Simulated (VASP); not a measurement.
Runs of VASP 6.6.1 on InTe. Symmetry: Fm-3m, No. 225, cubic system. Conventional cell: a = 6.160 Å, b = 6.160 Å, c = 6.160 Å, α = 90.00°, β = 90.00°, γ = 90.00°. Te (site symmetry m-3m) has 6 In at 3.08 Å as nearest neighbours. In (site symmetry m-3m) is surrounded by 6 Te at 3.08 Å. 

```csv
task,level,spin,cell,k mesh,cutoff (eV),grid for exact exchange (PRECFOCK),screening parameter,exchange at q = 0,mesh quality,gap on the mesh (eV),pressure (GPa),relaxed volume (Å³/atom)
relaxation of cell and atoms,HSE06,off,relaxed,4 × 4 × 4,600,Fast,0.2 1/A,-,coarse,none,0.0,29.57
band structure,r2SCAN,off,as given,8 × 8 × 8,520,-,-,-,not flagged,-,1.9,-
relaxation of cell and atoms,B3LYP,off,relaxed,4 × 4 × 4,600,Fast,-,default,coarse,none,0.0,(a)
band structure,rSCAN,off,as given,8 × 8 × 8,520,-,-,-,not flagged,-,2.0,-
band structure,B3LYP,off,as given,4 × 4 × 4,520,Fast,-,truncated,coarse,-,(b),-
band structure,r2SCAN,"SOC, no magnetisation",as given,6 × 6 × 6,520,-,-,-,not flagged,-,1.8,-
band structure,SCAN,off,as given,8 × 8 × 8,520,-,-,-,not flagged,-,1.2,-
```

Alike in all rows: potentials or basis VASP PAW PBE potentials, release 64 (Te, In_d); smearing fermi-dirac 0.05 eV.

Q: Estimate the missing entries.

A: (a) 31.99; (b) 4.2.

Caveats: some runs use coarse meshes; the PAW data sets were made with another functional, which shifts forces and pressure a little; spin-orbit coupling is left out, which moves the levels of the heavy elements (some runs).

A k mesh can miss the band edges, and rows without SOC leave out spin-orbit coupling on In, Te.

A gap of «none» marks a metal or a gap under the smearing width.

Runs at the PBE level aren't shown here.

Wall time of the runs with 2 atoms in the input: r2SCAN band structure, 3 min; SCAN band structure, 3.4 min; rSCAN band structure, 3.5 min; B3LYP cell relaxation, 7.5 min; B3LYP band structure, 17 min; HSE06 cell relaxation, 20 min; r2SCAN band structure with spin-orbit coupling, 21 min. They ran on one MPI rank of various AMD EPYC and Intel Xeon processors. Launch command of the longest: `mpirun -np 1 vasp_ncl > vasp.out`. The times give a sense of scale, and aren't a controlled comparison. The hosts were shared with other jobs.
